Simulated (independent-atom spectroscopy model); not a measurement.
Simulated for a thin foil from relativistic binary-encounter-Bethe cross sections with tabulated yields, Coster-Kronig feeding and branching; no absorption or detector response. Only a fixed set of main lines is modelled (Kα, Kβ; from Sc Lℓ, Lη, Lα, Lβ1-4,6,15, Lγ1-3; from Gd Mα and Mβ, which are rough), and Siegbahn partners within 80 eV are merged at their weighted mean. Lines under 0.5 % are left out. Conditions: 200 keV beam, spectrum up to 20 keV.

Task: Every element of the compound shows at least one peak. Which elements are present, and in what ratio?

```tsv
energy (keV)	relative intensity
0.677	100.0
2.503	2.7
2.660	0.80
2.838	72.1
2.990	26.8
3.062	6.2
3.087	0.50
3.172	5.8
3.329	2.2
3.553	1.1
3.795	1.2
4.285	31.8
4.620	14.2
4.690	5.6
4.935	4.8
5.281	2.2
5.549	1.3
```

In this model the signal per atom, relative to the largest, is 0.555 for the peak at 0.677, 1.00 for the peak at 2.838, 0.884 for the peak at 4.285.

Result: CsPd₂F₅. Assignments: 0.677 F Kα1,2, 2.503 Pd Lℓ, 2.660 Pd Lη, 2.838 Pd Lα1,2, 2.990 Pd Lβ1, 3.062 Pd Lβ3,4, 3.087 Pd Lβ6, 3.172 Pd Lβ2,15, 3.329 Pd Lγ1, 3.553 Pd Lγ2,3, 3.795 Cs Lℓ, 4.285 Cs Lα1,2, 4.620 Cs Lβ1, 4.690 Cs Lβ3,4, 4.935 Cs Lβ2,15, 5.281 Cs Lγ1, 5.549 Cs Lγ2,3. Intensity over signal per atom gives F 100.0/0.555 ≈ 180, Pd 72.1/1.00 ≈ 72, Cs 31.8/0.884 ≈ 36, in the ratio 5 : 2 : 1.
